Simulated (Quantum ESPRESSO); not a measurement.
Crystal: CrBr2.

```
CELL_PARAMETERS angstrom
3.74467 -1.83106 0.00000
3.74467 1.83106 0.00000
-0.72685 0.00000 6.46595
ATOMIC_POSITIONS crystal
Br 0.35423 0.35423 0.76677
Br 0.64577 0.64577 0.23323
Cr 0.00000 0.00000 0.00000
```

The cell is a database's computed one.

Base run:

```yaml
Program: Quantum ESPRESSO 7.5
Functional: PBEsol
Potentials_or_basis: GBRV 1.5 PBEsol
Cutoff: 612 eV
Density_cutoff: 4898 eV
k_mesh: 8 × 8 × 4
Occupations: fermi-dirac, width 0.05 eV
Spin: collinear spin, ferromagnetic start
Starting_moments: "[0.0, 0.0, 3.0] μB"
```

Its results: band gap on the k mesh 0.39 eV, indirect (least direct gap 0.60 eV); pressure -2.3 GPa; net moment 4.00 μB per cell; site moments Br -0.02; Cr +3.51 μB; largest force 0.382 eV/Å.

Task: The run is repeated on the same cell with these changes: functional from PBEsol to LDA; potentials or basis from GBRV 1.5 PBEsol to GBRV 1.5 LDA. What comes out?

Result: Band gap on the k mesh 0.26 eV, indirect (least direct gap 0.47 eV); pressure -4.1 GPa; net moment 4.00 μB per cell; site moments Br -0.01; Cr +3.49 μB; largest force 0.556 eV/Å.

Caveats: this functional lacks dispersion, which binds the layers, so the pressure and a relaxed spacing across them are unreliable (some runs).

A k mesh can miss the band edges.

Wall time of the runs with 3 atoms in the input: PBEsol single point, 2.9 min on 2 MPI ranks of Intel Xeon Platinum 8259CL (Skylake/Cascade Lake); LDA band structure, 2.9 min on 2 MPI ranks of Arm Neoverse V2. Each time covers all that its run computed. The hosts were shared with other jobs.
